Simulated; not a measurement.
The system is VCrC2.

```xyz
4
Lattice="1.4898 0.8433 4.7394 -1.4898 0.8433 4.7394 0.0000 -1.6866 4.7394" Properties=species:S:1:pos:R:3 pbc="T T T"
Cr    0.0000    0.0000    7.1091
V     0.0000    0.0000    0.0000
C     0.0000    0.0000    3.5369
C     0.0000    0.0000   10.6813
```

The cell comes from a database or a generator and needn't be the stable form of this composition.

The cell isn't the ideal one: strained by +2 %.

Below is the output of the program for this cell. Logs are shortened: lines on timing, memory, paths and dates and some standing lists are left out, and cuts for length are marked.

```text
Warning: output.stress: scf.convergence.dr2_threshold = 1e-7 eV (the SCF's general default) is looser than the 4e-10 eV advised for a printed stress (1e-10 eV for each atom of the cell: 4). What an SCF threshold leaves in a stress goes as its square root, and in the free energy as the threshold itself, and one threshold admits the most on a small cell: of the crystals measured, under no hybrid functional and no lock of the moments, on runs that ended without the residual-converged pass, on stresses that held no estimate of that error, the worst erred by over 100 MPa in a component at 1e-7 eV an atom and by under 5 at 1e-10. Every solve of this run answers to scf.convergence.dr2_threshold, and the tensor of one is reported: a single SCF on the reported geometry and on this run's grids (its basis.xc_grid and basis.ecutrho_ratio typed), with scf.convergence.dr2_threshold at 4e-10 eV or tighter, prints it and tightens no other solve. Else set scf.convergence.dr2_threshold to 4e-10 eV or tighter. The threshold is an SCF's pass mark: one that does not reach it within its budget of iterations ends unconverged, or closes short of it on a stop that the run arms, and scf.convergence.dr2_threshold's page says what that costs each kind of run
Warning: RAYON_NUM_THREADS=2 ignored (pool sized by the plan → 2); use --threads N
basis.fft_grid_basis auto: the FFT boxes are laid along the combinations [[1, -1, 0], [0, 1, 0], [0, -1, 1]] of the cell's own vectors, 2.980, 5.039 and 2.936 Å long. The dense box has 20×36×20 points. Along the cell's own vectors, as sized, it would have 36×36×36, 3.24 times as many. Of the 4 symmetry operations that the crystal satisfies within crystal.symmetry.tolerance (time reversal apart; of a slab, those that keep its plane) the dense box along the cell's own vectors carries 4, and the one as laid loses 2 of those. basis.fft_grid_basis: typed keeps the cell's own vectors: state it where this run's energies or levels are differenced outside the engine with another run's, or held beside a run that keeps those vectors. Those combinations have planes normal to reciprocal vector 3, as the cell's own vectors have. Each planar average written beside output.write_density, output.write_potential has a row for each plane of the box: 20. The volumetric files lie along those combinations, not along the cell's own vectors: a cube or XSF file states them, and fields.json those of NumPy files.
Engine: dft, aarch64-unknown-linux-gnu
Pseudopotentials: kind: paw
Pseudopotential: Cr, paw, valence charge 14, recommended cutoff 420 eV (normal), Cr.paw
Pseudopotential: V, paw, valence charge 13, recommended cutoff 420 eV (normal), V.paw
Pseudopotential: C, paw, valence charge 4, recommended cutoff 420 eV (normal), C.paw
Functional definition: PBE
  parameter kappa = 0.804
  parameter beta = 0.06672455060314922
  exchange = pbe_x(kappa = kappa, mu = beta*pi^2/3)
  correlation = pbe_c(beta = beta)
Crystal: 4 atoms, lattice volume = 35.727 Å³
Basis set: ecut = 420 eV, 679 PW (Γ), FFT grids on a1−a2, a2, −a2+a3, exchange–correlation on 40×72×40 points (8 copies of the dense FFT grid, shifted against one another)
Bands: 24, of which v1, the nominal top of the filled ones, is band 18 counted from 1 (17 counted from 0)
[... 95 lines left out ...]
  atom   1  Cr     0.00000000     0.00000000     0.00000000
  atom   2  V      0.00000000     0.00000000     0.00000000
  atom   3  C      0.00000000     0.00014074     0.00031626
  atom   4  C      0.00000000    -0.00014074    -0.00031626
  max |Σ_I F_I| component: 2.71e-20 eV/Å
--- Stress (GPa, compression-positive) ---
       -5.722171       0.000000       0.000000
        0.000000      -1.655360      -0.435547
        0.000000      -0.435546      -4.458910
  P = ⅓ Tr σ = -3.9455 GPa (-39.455 kbar)
--- Band table (eV; the first three rows and the last of 300) ---
  k-point 0 ↑: bands = ["-55.6236", "-47.7229", "-27.0366", "-26.8850", "-26.8702", "-21.5901", "-21.4339", "-21.4263", "2.9198", "7.0224", "9.5735", "12.5037", "12.6288", "15.4304", "15.5367", "15.6361", "16.5989", "16.6329", "17.8165", "17.8545", "18.1587", "18.2889", "18.4345", "19.1820"]
  k-point 1 ↑: bands = ["-55.6202", "-47.7166", "-27.0313", "-26.9134", "-26.8772", "-21.5824", "-21.4751", "-21.4456", "3.2648", "6.8884", "9.9678", "12.6315", "12.6600", "14.8897", "15.1479", "15.1950", "15.6916", "16.4985", "17.6232", "17.6652", "18.6203", "18.9673", "19.0812", "19.9508"]
  k-point 2 ↑: bands = ["-55.6120", "-47.7012", "-27.0189", "-26.9812", "-26.8942", "-21.5914", "-21.5637", "-21.4738", "4.2046", "6.6906", "10.8394", "12.4681", "13.0057", "13.0226", "14.1751", "14.4795", "15.8245", "16.7370", "17.6496", "17.6786", "18.5870", "19.2737", "19.9952", "20.8874"]
  k-point 149 ↓: bands = ["-54.0430", "-47.7167", "-25.5759", "-25.3148", "-25.2525", "-21.6488", "-21.3987", "-21.3968", "4.2925", "4.4371", "13.1959", "13.3849", "13.9870", "14.0743", "14.1334", "14.2127", "17.1326", "17.2040", "17.4073", "17.5565", "18.7847", "18.9568", "21.8602", "21.8707"]
--- Relaxed structure (3 steps of the walk, 3 accepted, 0 SCFs on fresh bases) ---
  F+E_penalty+E_count = -6792.54462129 eV   max|allowed force component| = 3.163e-4 eV/Å
  atoms:
    - { symbol: Cr, position: [0.5000000000000001, 0.5000000000000001, 0.5000000000000001] }
    - { symbol: V, position: [6.310149912552787e-21, 6.310149912552787e-21, -9.760746057776041e-21] }
    - { symbol: C, position: [0.24846456334467648, 0.24846456334467648, 0.2494904088135866] }
    - { symbol: C, position: [0.7515354366553239, 0.7515354366553239, 0.7505095911864137] }
```

Problem. Write the input and the command behind it.

Solution. Relaxation of the atoms with PBE, collinear spin, ferromagnetic start. The files as run (others can give the same):

input.yaml
```yaml
crystal:
  lattice:
    - [1.4898446833, 0.8432963029, 4.7393853233]
    - [-1.4898446833, 0.8432963029, 4.7393853233]
    - [0.0, -1.6865926058, 4.7393853233]
  atoms:
    - { symbol: Cr, position: [0.5, 0.5, 0.5], spin: 3.0 }
    - { symbol: V, position: [0.0, 0.0, 0.0], spin: 2.0 }
    - { symbol: C, position: [0.248759, 0.248759, 0.248759] }
    - { symbol: C, position: [0.751241, 0.751241, 0.751241] }
hamiltonian:
  xc: pbe
  pseudopotentials: { kind: paw }
magnetization:
  spin_polarized: true
kpoints:
  mp_grid: { grid: [8, 8, 8] }
scf:
  occupations: { method: fermi_dirac, width: 0.05 }
output:
  forces: true
  stress: true
  eigenvalues: true
  write_density: true
  write_potential: true
  elf: true
  volumetric_format: npy
relax:
  f_tol: 0.01
  max_steps: 40
```

Potentials or basis: built-in PAW.
Run with:
```sh
$ dft run input.yaml --threads 2 --pin off --max-ram 5632MiB --backend cpu --events-out ev --progress --plain --runs-dir out
```

Caveat: the pressure holds a Pulay correction of +0.4 GPa for the finite cutoff; the thresholds are loose for stress.

Time and hardware: the PBE relaxation behind this (4 atoms in its input) took 32 s on 2 threads of Arm Neoverse V2, with a peak memory of 0.51 GiB. The host was shared with other jobs. The program was a development build.
